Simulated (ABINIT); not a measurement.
Te2Pd (Merenskyite):

```
Te Pd
1.0
     4.03650    0.00000    0.00000
    -2.01825    3.49571    0.00000
     0.00000    0.00000    5.12620
Te Pd
2 1
Direct
  0.66667 0.33333 0.75000
  0.33333 0.66667 0.25000
  0.00000 0.00000 0.00000
```

Program: ABINIT 10.8.3 (patched build). Alike in all runs: no spin polarisation; cell as given; cutoff (eV) 626; smearing fermi-dirac 0.05 eV. Hardware: 1 thread of Arm Neoverse V2, with other jobs on the host.

Order these runs on this cell by their wall time, lowest first.
A. task single point; level PBEsol; potentials or basis JTH PAW PBE v2.0; k mesh 6 × 6 × 4; mesh quality not flagged
B. task band structure; level BP86; potentials or basis JTH PAW PBE v2.0; k mesh 8 × 8 × 5; mesh quality not flagged
C. task single point; level LDA; potentials or basis JTH PAW LDA v2.0; k mesh 5 × 5 × 3; mesh quality coarse

C (31 s), A (75 s), B (220 s).

Caveats: some runs use coarse meshes.
